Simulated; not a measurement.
This input for EuRhGe3 was spoiled on purpose:

```yaml
crystal:
  lattice:
    - [-1.18092325, 1.18092325, 2.69774938]
    - [1.18092325, -1.18092325, 2.69774938]
    - [1.18092325, 1.18092325, -2.69774938]
  atoms:
    - { symbol: Eu, position: [-0.0001826711, -0.0001826711, 0.0], spin: 7.0 }
    - { symbol: Ge, position: [0.2451886859, 0.7451886859, 0.5] }
    - { symbol: Ge, position: [0.7451886859, 0.2451886859, 0.5] }
    - { symbol: Ge, position: [0.5865055308, 0.5865055308, 0.0] }
    - { symbol: Rh, position: [0.3490997785, 0.3490997785, 0.0] }
basis:
  ecutwfc: 420
  ecutrho_ratio: 4
kpoints:
  mp_grid: { grid: [8, 8, 8] }
hamiltonian:
  xc: pbe
  hubbard: { sites: [{ species: Eu, l: f, u_eff: 6.0 }] }
scf:
  occupations: { method: gaussian, width: 0.05 }
  max_iter: 75
output:
  forces: true
  stress: true
magnetization:
  spin_polarized: true
```

Launched as:
```sh
dft run input.yaml --threads 4 --pin off --max-ram 7168MiB --backend cpu --events-out ev --progress --plain --runs-dir out
```

Problem. What is wrong with it?

Solution. A lattice far too small. Against the sound input: crystal.lattice: changed (the cap on iterations is only a precaution).

What the program printed:

```
Error: the overlap matrix of the Hubbard term's all-electron orbitals has the eigenvalue -8.8e-4, so they cannot be made orthonormal, and this SCF or pass stopped before solving anything. Leave out the most diffuse orbitals (hamiltonian.pseudopotentials.exclude_wavefunctions), or set hamiltonian.hubbard.projectors: all-electron-atomic or ortho-atomic, with a U determined for those projectors
```

The input was refused before any iteration. It ran for 1.4 s on 4 threads of Arm Neoverse V2 (shared host), peak memory 0.28 GiB. The run before the change (PBE+U (U_eff = 6 eV on Eu 4f), 420 eV, 8×8×8 mesh) gave:

| run | P (GPa) | gap on the mesh (eV) | cell moment (μB) | largest force component (eV/Å) |
| --- | --- | --- | --- | --- |
| sound | 0.0 | metal | 6.97 | 0.002 |

The two runs also differ in their start: the sound one had the moments 7.60, 0.00, 0.00, 0.00, 0.00 μB typed, and went on from the state of an earlier run.

The chain of runs began from a structure of the Materials Project database, expanded in volume; all values here are this work's own. Such entries can be computed or ordered models and not known phases.

Of that run: The run wasn't fully tested for a lower electronic state. No antiparallel order was tried.
